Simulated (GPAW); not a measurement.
The system is SrFeO3.

```xyz
5
Lattice="3.8288 0.0000 0.0000 0.0000 3.8288 0.0000 0.0000 0.0000 3.8288" Properties=species:S:1:pos:R:3 pbc="T T T"
Sr    0.0000    0.0000    0.0000
Fe    1.9144    1.9144    1.9144
O     1.9144    1.9144    0.0000
O     1.9144    0.0000    1.9144
O     0.0000    1.9144    1.9144
```

The cell is a database's computed one.

| Item | Value |
| --- | --- |
| Program | GPAW 26.7.0 |
| Task | relaxation of cell and atoms |
| Functional | PBEsol |
| Dispersion | D3(BJ) |
| Potentials or basis | PAW data sets generated in the run's folder for this functional |
| Cutoff | 800 eV |
| Basis | pw |
| k mesh | 5 × 5 × 5 |
| Occupations | fermi-dirac, width 0.05 eV |
| Spin | collinear spin, ferromagnetic start |
| Starting moments | [0.0, 3.0, 0.0, 0.0, 0.0] μB |

At the start: pressure -7.6 GPa; volume 11.23 Å³/atom.

**Question.** Where does the relaxation end?

**Answer.** Over 4 steps the energy falls by 11.5 meV/atom and the volume is 10.74 Å³/atom (-4.3 %); space group Pm-3m (No. 221, to 0.05 Å); moment 3.09 μB per cell.

The path:
```tsv
step	energy change (eV)	largest force (eV/Å)	pressure (GPa)	volume (Å³)
1	0.0000	0.0000	-7.64	56.13
2	-0.0112	0.0000	-6.94	55.87
3	-0.0565	0.0000	0.65	53.51
4	-0.0573	0.0000	-0.03	53.71
```

Final structure:
```yaml
crystal:
  lattice:
    - [3.77287, 0.00000, 0.00000]
    - [0.00000, 3.77287, 0.00000]
    - [0.00000, 0.00000, 3.77287]
  atoms:
    - { symbol: Sr, position: [0.00000, 0.00000, 0.00000] }
    - { symbol: Fe, position: [0.50000, 0.50000, 0.50000] }
    - { symbol: O, position: [0.50000, 0.50000, 0.00000] }
    - { symbol: O, position: [0.50000, 0.00000, 0.50000] }
    - { symbol: O, position: [0.00000, 0.50000, 0.50000] }
```

Caveat: each step starts from the last one's moments, so a moment once lost doesn't come back; the real-space grid changes only in steps as the cell moves; a cell with one magnetic atom can't hold antiferromagnetic order, which such compounds often take; pairwise dispersion overbinds metals, which lowers pressure and volume.

Cost: the PBEsol+D3(BJ) cell relaxation behind this (5 atoms in its input) took 2 min on one thread of Arm Neoverse V2. The host was shared with other jobs.
